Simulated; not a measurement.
**SnAu: pressure against volume**

SnAu, P6_3/mmc, a = 4.335 Å, c = 5.553 Å. The structure is a COD entry; whether it is the stable form wasn't checked. The program: PBEsol, PAW, 420 eV, Γ-centred 12×12×8 mesh on 4 atoms, Gaussian smearing 0.10 eV; no spin polarisation. Shape and atoms are relaxed at each volume; pressure is positive in compression.

| V (Å³/atom) | P (GPa) |
| --- | --- |
| 21.238 | 6.40 |
| 21.916 | ? |
| 22.594 | -0.04 |
| 23.272 | -2.45 |
| 23.950 | -4.47 |

Problem. Take V0 = 22.594 Å³/atom, count pressures from its P0 = -0.04 GPa, fit the third-order Birch–Murnaghan form to the other rows, and predict the missing pressure.

Solution. With the Eulerian strain f = ½[(V0/V)^(2/3) − 1] and y = (P − P0)/[3f(1 + 2f)^(5/2)], the form is the line y = B0 + 1.5 B0 (B0′ − 4) f. Rows (f, y): 0.02106, 91.9; -0.00976, 86.5; -0.01906, 85.4. Means f = -0.002587, y = 87.933; Σ(Δf)² = 0.0008820, ΣΔfΔy = 0.1458; the slope is their ratio. y = 88.36 + 165.3 f GPa, so B0 = 88.4 GPa and B0′ = 4 + 2 × (165.3)/(3 × 88.36) = 5.25. At V = 21.916, f = 0.01026, y = 90.06 and P = 2.88 GPa. The run gave 2.87 GPa, so the fit is 0.01 GPa too high, within twice the rms miss on the fitted rows (0.008 GPa).

Spin–orbit coupling is left out, which can shift energies with elements as heavy as these.

Wall times with 4 atoms in the input, where recorded: PBEsol fixed-volume relaxation (7 runs), 21 to 73 s each; PBEsol cell relaxation, 25 s. They ran on one thread of various AMD EPYC and Intel Xeon processors. This isn't a like-for-like benchmark. The hosts were shared, so the times are rough. The program was a development build.
